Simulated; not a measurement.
# CuO (P1): notebook, part 2 of 2

The steps go on from the part before.

**4. Single point, PBE**

The input, input.yaml:

```yaml
crystal:
  lattice:
    - [0.0, 2.11656, 2.11656]
    - [2.11656, 0.0, 2.11656]
    - [2.11656, 2.11656, 0.0]
  atoms:
    - { symbol: Cu, position: [0.02949772, 0.02810087, 0.90802599] }
    - { symbol: O, position: [0.47050228, 0.47189913, 0.59197401] }
hamiltonian:
  xc: pbe
  pseudopotentials: { kind: paw }
kpoints:
  mp_grid: { grid: [11, 11, 11] }
scf:
  occupations: { method: fermi_dirac, width: 0.05 }
basis:
  ecutwfc: "500 eV"
output:
  forces: true
  stress: true
  eigenvalues: true
  write_density: true
  write_potential: true
  elf: true
  volumetric_format: npy
```

Potentials or basis: built-in PAW.

The run is started by

```
$ dft run input.yaml --threads 2 --pin off --max-ram 5632MiB --backend cpu --events-out ev --progress --plain --runs-dir out
```

Log:

```text
Warning: RAYON_NUM_THREADS=2 ignored (pool sized by the plan → 2); use --threads N
Engine: dft, aarch64-unknown-linux-gnu
Pseudopotentials: kind: paw
Pseudopotential: Cu, paw, valence charge 19, recommended cutoff 420 eV (normal), Cu.paw
Pseudopotential: O, paw, valence charge 6, recommended cutoff 420 eV (normal), O.paw
Functional definition: PBE
  parameter kappa = 0.804
  parameter beta = 0.06672455060314922
  exchange = pbe_x(kappa = kappa, mu = beta*pi^2/3)
  correlation = pbe_c(beta = beta)
Crystal: 2 atoms, lattice volume = 18.964 Å³
Basis set: ecut = 500 eV, 531 PW (Γ), exchange–correlation on 48×48×48 points (8 copies of the dense FFT grid, shifted against one another)
Bands: 17, of which v1, the nominal top of the filled ones, is band 13 counted from 1 (12 counted from 0)
Symmetry: 1 space group operations
Space group: P1 (ITA 1), of the structure as read, at distance tolerance 2.7e-5 Å
k-points: 666 of 1331 (time reversal used)
Non-local potential: Cu, projectors of the file, l = 0: 3, l = 1: 2, l = 2: 3, l = 3: 1
Non-local potential: O, projectors of the file, l = 0: 2, l = 1: 2, l = 2: 1
PAW form: soft (Blöchl's): semilocal exchange-correlation on the pseudo side does not see the compensation charge
PAW one-centre angular grid: Cu, 590 points (default); XC on 64 Gauss nodes
PAW one-centre angular grid: O, 110 points (default); XC on 64 Gauss nodes
Initial density: superposition of atomic densities (neutral atoms: chi_scale 0, normalization atom), corrected by the library's trained network
Initial wavefunctions: pseudopotential atomic-orbital guess
Functional: x = pbe(κ = 0.804, μ = 0.2195149727645171), c = pbe(β = 0.06672455060314922)
SCF iter   1: F=—  HF=-7190.539872 eV  |F-HF|=—  |Δ(HF+E_count)|=         —  Δρ=9.79e-3  dr2=1.04e-2  ethr=1.77e-3  ⟨swp⟩=5.9  Hψ=50577  notcnv=0
preconditioner: auto → none  [metal: Δε(μ)=0.001 eV  Ē_g=15.004 eV  σ=0.050 eV  W_gap=0.01  n_scr=8 (ndim 8)  ℏωp=35.2 eV  f_vac=0.000  D(μ)=2.45/eV (n_scr^D=26)  sad-step TF]
SCF iter   2: F=—  HF=-7190.538669 eV  |F-HF|=—  |Δ(HF+E_count)|=   1.20e-3  Δρ=5.28e-3  dr2=3.74e-3  ethr=4.14e-5  ⟨swp⟩=1.1  Hψ=16742  notcnv=0
SCF iter   3: F=—  HF=-7190.537981 eV  |F-HF|=—  |Δ(HF+E_count)|=   6.88e-4  Δρ=1.22e-3  dr2=1.88e-4  ethr=1.50e-5  ⟨swp⟩=1.7  Hψ=15437  notcnv=0
SCF iter   4: F=—  HF=-7190.537931 eV  |F-HF|=—  |Δ(HF+E_count)|=   4.99e-5  Δρ=3.92e-4  dr2=1.12e-5  ethr=7.53e-7  ⟨swp⟩=2.3  Hψ=17169  notcnv=0
SCF iter   5: F=—  HF=-7190.537925 eV  |F-HF|=—  |Δ(HF+E_count)|=   6.08e-6  Δρ=6.07e-5  dr2=2.18e-7  ethr=4.47e-8  ⟨swp⟩=2.3  Hψ=17668  notcnv=0
SCF iter   6: F=-7190.537925 eV  HF=-7190.537925 eV  |F-HF|=2.22e-9  |Δ(HF+E_count)|=   1.31e-7  Δρ=1.36e-5  dr2=1.33e-8  ethr=4.00e-10  ⟨swp⟩=8.0  Hψ=73191  notcnv=0
SCF 1 converged in 6 iterations: F = -7190.537925 eV  dr2 = 1.33e-8
SCF converged after 6 iterations
Free energy (F): -7190.537925 eV
Harris-Foulkes:  -7190.537925 eV  (|F-HF|=2.22e-9)
Internal energy: -7190.517222 eV  (E = F + TS)
E sigma→0 (E₀):  -7190.527574 eV
Entropy (-TS):   -0.020703 eV (-10.351 meV/atom)
Fermi energy:    13.157971 eV
--- Per-component energies (eV) ---
  E_band       = -397.013833
  E_kinetic    = 472.267493
  E_local      = -4657.861541  (includes V_loc(G=0)·N_el)
  E_nonlocal   = 442.764073
  E_hartree    = 2021.268321
  E_xc         = -162.077239
  E_vxc        = -208.114011  (∫ρ·V_xc dr)
  E_paw        = -1821.769876  (= ΣΔE_a)
  E_vpaw       = -488.605451  (= ΣTr[D̂ρ^β])
  E_aug_tail   = 0.001174  (compensation charges beyond the density's cutoff)
  E_ewald      = -3485.109627
  E_smearing   = -0.020703  (= −TS)
  E_closure    = 0.000000  (closes the sum)
  Σ components = -7190.537925   (vs F -7190.537925, Δ=0.00e0)
--- Forces (eV/Å), atoms counted from 1 ---
  atom   1  Cu     0.62346782     0.56726929    -0.39803237
  atom   2  O     -0.62345775    -0.56726060     0.39802762
  max |Σ_I F_I| component: 1.01e-5 eV/Å
--- Stress (GPa, compression-positive) ---
       19.937415      -4.305689       3.570382
       -4.305690      19.080401       3.372170
        3.570388       3.372174      16.354048
  P = ⅓ Tr σ = 18.4573 GPa (184.573 kbar)
--- Band table (eV; the first three rows and the last of 666) ---
  k-point 0: bands = ["-99.1068", "-56.5453", "-56.5243", "-56.3872", "-6.6006", "8.5679", "8.6231", "9.2668", "10.6567", "10.6914", "12.6152", "12.9246", "12.9583", "14.6027", "30.0512", "31.2320", "31.3548"]
  k-point 1: bands = ["-99.1067", "-56.5454", "-56.5245", "-56.3884", "-6.5184", "8.4657", "8.5210", "8.9888", "10.6970", "10.7273", "12.2344", "13.0447", "13.0772", "15.3025", "28.4612", "30.9525", "31.0651"]
  k-point 2: bands = ["-99.1064", "-56.5459", "-56.5250", "-56.3916", "-6.2899", "8.1925", "8.2196", "8.2952", "10.8102", "10.8325", "11.8481", "13.3463", "13.3744", "16.5672", "26.2556", "29.9631", "30.0427"]
  k-point 665: bands = ["-99.1055", "-56.5575", "-56.5306", "-56.3910", "-5.3845", "5.6876", "7.9562", "8.8763", "10.9661", "11.0608", "11.6035", "12.7819", "13.3576", "20.0565", "22.1949", "26.6221", "28.9513"]
```

rho_z.tsv:

```text
# z_ang	rho[e/angstrom^3]
# format = dft-planar-average/11
# lattice	0.000000000	2.116560000	2.116560000
# lattice	2.116560000	0.000000000	2.116560000
# lattice	2.116560000	2.116560000	0.000000000
# sites	2
# site	29	1.981368667	1.984325184	0.121910872
# site	8	2.251751333	2.248794816	1.994649128
0.000000	2.327731e0
0.124719	1.557287e0
0.249439	9.695739e-1
0.374158	5.977739e-1
0.498878	3.895069e-1
0.623597	2.857902e-1
0.748317	2.498756e-1
0.873036	2.617863e-1
0.997756	3.118157e-1
1.122475	4.000791e-1
1.247195	5.265503e-1
1.371914	6.765450e-1
1.496634	8.217702e-1
1.621353	9.390439e-1
1.746073	1.025971e0
1.870792	1.097981e0
1.995512	1.184518e0
2.120231	1.342140e0
2.244951	1.655819e0
2.369670	2.183820e0
2.494390	2.851022e0
2.619109	3.395357e0
2.743829	3.505593e0
2.868548	3.082143e0
```

It took 18 s on 2 threads of Arm Neoverse V1, shared host; peak memory 0.57 GiB.

What came out:

```yaml
Free_energy: -7190.5379 eV
Pressure: 18.5 GPa
Largest_force: 0.932 eV/Å
Band_gap_on_the_k_mesh: none (metal or under the smearing width)
```

Forces in eV/Å, atoms in the order of the input:
```
Cu   0.623  0.567 -0.398
O   -0.623 -0.567  0.398
```

Stress tensor (GPa, compression positive):
```
19.94 -4.31  3.57
-4.31 19.08  3.37
 3.57  3.37 16.35
```

Caveat: so large a pressure means that the cell lies far from this level's equilibrium, or that cutoff or potentials fall short; an odd number of electrons without spin polarisation forces a metal; a magnetic or distorted state may lie lower; the run has no spin polarisation; semilocal functionals often make such compounds metallic where correlation or magnetic order opens a gap, which also shifts bond lengths.

**5. Single point, PBE**

input.yaml: that of step 4 with these lines changed.

```diff
@@ -12,7 +12,5 @@
 kpoints:
-  mp_grid: { grid: [11, 11, 11] }
+  mp_grid: { grid: [6, 6, 6] }
 scf:
   occupations: { method: fermi_dirac, width: 0.05 }
-basis:
-  ecutwfc: "500 eV"
 output:
@@ -21,5 +19 @@
   eigenvalues: true
-  write_density: true
-  write_potential: true
-  elf: true
-  volumetric_format: npy
```

The run is started by

```
$ dft run input.yaml --threads 2 --pin off --max-ram 5632MiB --backend cpu --events-out ev --progress --plain --runs-dir out
```

Wall time 2 s (2 threads of Arm Neoverse V1, shared host); peak memory 0.32 GiB.

It converged, with:

* Free energy: -7190.5216 eV
* Pressure: 18.6 GPa
* Largest force: 0.885 eV/Å
* Band gap on the k mesh: none (metal or under the smearing width)

Forces in eV/Å, atoms in the order of the input:
```
Cu   0.595  0.540 -0.373
O   -0.595 -0.540  0.373
```

Stress tensor (GPa, compression positive):
```
19.93 -4.25  3.57
-4.25 19.14  3.38
 3.57  3.38 16.59
```

Levels at points of the mesh, in eV from the Fermi level:
```csv
k point,band 9,band 10,band 11,band 12,band 13,band 14,band 15,band 16,band 17
"(0.00, 0.00, 0.00)",-2.52,-2.49,-0.56,-0.25,-0.22,1.42,16.87,18.06,18.18
"(0.00, 0.00, -0.50)",-1.96,-1.94,-1.30,1.03,1.06,6.09,9.00,13.81,13.87
"(0.00, -0.50, 0.00)",-2.15,-2.12,-1.55,-0.38,0.39,6.45,9.15,14.66,15.17
"(0.00, -0.50, -0.50)",-1.97,-1.84,-1.76,-1.35,-1.27,5.25,11.07,11.24,16.41
"(-0.50, 0.00, 0.00)",-2.14,-2.11,-1.56,-0.38,0.41,6.45,9.15,14.66,15.16
"(-0.50, 0.00, -0.50)",-1.95,-1.84,-1.76,-1.35,-1.26,5.26,11.05,11.22,16.42
"(-0.50, -0.50, 0.00)",-1.90,-1.83,-1.74,-1.31,-1.21,5.27,10.98,11.19,16.43
"(-0.50, -0.50, -0.50)",-2.13,-2.10,-1.56,-0.34,0.46,6.44,9.15,14.66,15.08
```

Caveat: the k mesh is coarse (spacing up to 0.43 Å⁻¹), so the values aren't converged; so large a pressure means that the cell lies far from this level's equilibrium, or that cutoff or potentials fall short; the pressure holds a Pulay correction of +0.8 GPa for the finite cutoff; an odd number of electrons without spin polarisation forces a metal; a magnetic or distorted state may lie lower; the run has no spin polarisation; semilocal functionals often make such compounds metallic where correlation or magnetic order opens a gap, which also shifts bond lengths. With open d or f shells a metallic result of PBE can be an artefact of self-interaction; +U or a hybrid may open a gap.

**6. Overview**

| task | level | cell | k mesh | cutoff (eV) | mesh quality | gap on the mesh (eV) | pressure (GPa) | relaxed volume (Å³/atom) | largest force (eV/Å) |
| --- | --- | --- | --- | --- | --- | --- | --- | --- | --- |
| relaxation of cell and atoms | LDA | relaxed | 11 × 11 × 11 | 420 | not flagged | none | 0.0 | 8.77 | - |
| relaxation of cell and atoms | PBE | relaxed | 11 × 11 × 11 | 420 | not flagged | none | 0.0 | 9.56 | - |
| single point | PBE | as given | 11 × 11 × 11 | 500 | not flagged | none | 18.5 | - | 0.93 |
| single point | PBE | as given | 6 × 6 × 6 | 420 | coarse | none | 18.6 | - | 0.89 |

Alike in all rows: potentials or basis built-in PAW; no spin polarisation; smearing fermi-dirac 0.05 eV.

Caveats: some runs use coarse meshes; an odd number of electrons without spin polarisation forces a metal; a magnetic or distorted state may lie lower; the run has no spin polarisation; semilocal functionals often make such compounds metallic where correlation or magnetic order opens a gap, which also shifts bond lengths; the plane-wave basis is chosen anew once the cell has moved, so the energies of steps on either side of that aren't comparable (some runs); so large a pressure means that the cell lies far from this level's equilibrium, or that cutoff or potentials fall short (some runs); the PAW data sets come from PBE, with cores solved anew for the run's functional, which leaves a small shift of forces and pressure (some runs).

Absolute energies hang on the potentials; compare differences alone.
